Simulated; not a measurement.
A film clamped to a substrate in ZrS

Computed with DFT PBEsol, scalar-relativistic, plane waves, PAW. The runs took a 420 eV cutoff, a Γ-centred 20×20×20 mesh and Gaussian smearing (0.15 eV). No spin polarisation. Energies are free energies at this smearing, counted from the undisturbed cell; pressure is positive in compression.

Zero of the scan (relaxed at this level; it needn't be the usual structure):

```
CELL_PARAMETERS angstrom
0.00000 2.58308 2.58308
2.58308 0.00000 2.58308
2.58308 2.58308 0.00000
ATOMIC_POSITIONS crystal
Zr 0.00000 0.00000 0.00000
S 0.50000 0.50000 0.50000
```

The cell (2 atoms, V0 = 34.47 Å³) is strained by p along both x and y and by q along z, fractional coordinates fixed. τp = (1/V0) ∂E/∂p = (σxx + σyy)(1 + p)(1 + q) and τq = (1/V0) ∂E/∂q = σzz(1 + p)², with tension positive.

| p | q | ΔE (meV/atom) | τp (GPa) | τq (GPa) |
| --- | --- | --- | --- | --- |
| 0.000 | 0.000 | 0.00 | 0.06 | 0.03 |
| -0.015 | 0.000 | 10.12 | -12.96 | -1.37 |
| 0.015 | 0.000 | 9.20 | 11.03 | 1.37 |
| 0.000 | -0.015 | 4.55 | -1.26 | -5.87 |
| 0.000 | 0.015 | 4.02 | 1.46 | 4.78 |

**Question.** Get the second derivatives of the energy density.

**Answer.** Central differences give A = ∂τp/∂p = 800 GPa (C11 + C22 + 2 C12), C = ∂τq/∂q = 355 GPa (C33) and the cross term B = ∂τq/∂p = 91 GPa (C13 + C23); ∂τp/∂q = 91 GPa must equal B, and any difference shows higher-order terms. The ions are clamped. In a cubic crystal C11 = C = 355, C12 = B/2 = 46 GPa and A should be 2(C11 + C12) = 801 GPa; the bulk modulus is (C11 + 2 C12)/3 = 149 GPa.

**Question.** A film of this crystal grows with z along the normal on a substrate that imposes p. How does its thickness respond, and what does the misfit cost?

**Answer.** Count p and q from the stress-free cell. A free surface needs τq = 0, so q = −(B/C) p = -0.26 p. The energy density left is (A − B²/C) p²/2 = M p², with the biaxial modulus M = 388 GPa; a misfit of 1 % costs 4.18 meV/atom, against 4.30 meV/atom if the thickness were held.

At p = -0.030 the energies along q are 71.3 (q = -0.030), 52.1 (q = -0.015), 43.1 (q = 0.000), 42.6 (q = 0.015), 49.0 (q = 0.030) meV/atom.

**Question.** Does the linear rule hold at this misfit?

**Answer.** A parabola through the lowest point and its neighbours has its minimum at q = 0.009, 42.0 meV/atom. With the stress left in the starting cell, τp0 and τq0, linear elasticity gives q = −(τq0 + Bp)/C = 0.008 and E = V0(τp0 p + τq0 q + Ap²/2 + Bpq + Cq²/2)/N = 37.4 meV/atom. The energies differ by more than a tenth, so the quadratic law fails here: the gap holds the anharmonic part, with some error from the wide steps. Cubic terms also shift the vertex of so wide a parabola.

In a metal these slopes depend on the k mesh and the smearing.

Cost: 25 of the runs behind this (PBEsol single point; inputs of 2 atoms) took 4.2 to 13 s of wall time each (median 10 s), on 1 to 2 threads of Intel Xeon 6975P-C (Granite Rapids) or Intel Xeon at 2.7 GHz. Launch command of the longest: `dft run input.yaml --threads 2 --pin off --max-ram 5120MiB --backend cpu --events-out ev --progress --plain --runs-dir out`. The hosts were shared with other jobs. The program was a development build.
